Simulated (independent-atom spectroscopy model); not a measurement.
**KCo₂S₂: microprobe k-ratios**

Material: KCo₂S₂, density 3.985 g/cm³ (from a DFT-relaxed cell). Simulated microprobe data: single-scattering Monte Carlo (8000 tracks, Dirac elastic cross sections, Joy-Luo stopping), k-ratios against notional pure-element standards, absorption on the way out, no fluorescence or Coster-Kronig feeding. H to Be give no line.

Beam 20 keV at normal incidence, take-off angle 40°.

| line | mass share (%) | k-ratio | k / mass fraction | escaping fraction | mean depth (nm) |
| --- | --- | --- | --- | --- | --- |
| K Kα | 17.7 | 0.154 | 0.87 | 0.79 | 680 |
| Co Kα | 53.3 | 0.495 | 0.93 | 0.96 | 570 |
| S Kα | 29.0 | 0.249 | 0.86 | 0.72 | 710 |

Run: 0.66 s of CPU time on 1 thread of Intel(R) Xeon(R) Processor @ 2.60GHz (shared host), peak memory 0.87 GiB. The time includes the standards where they had not yet been cached.
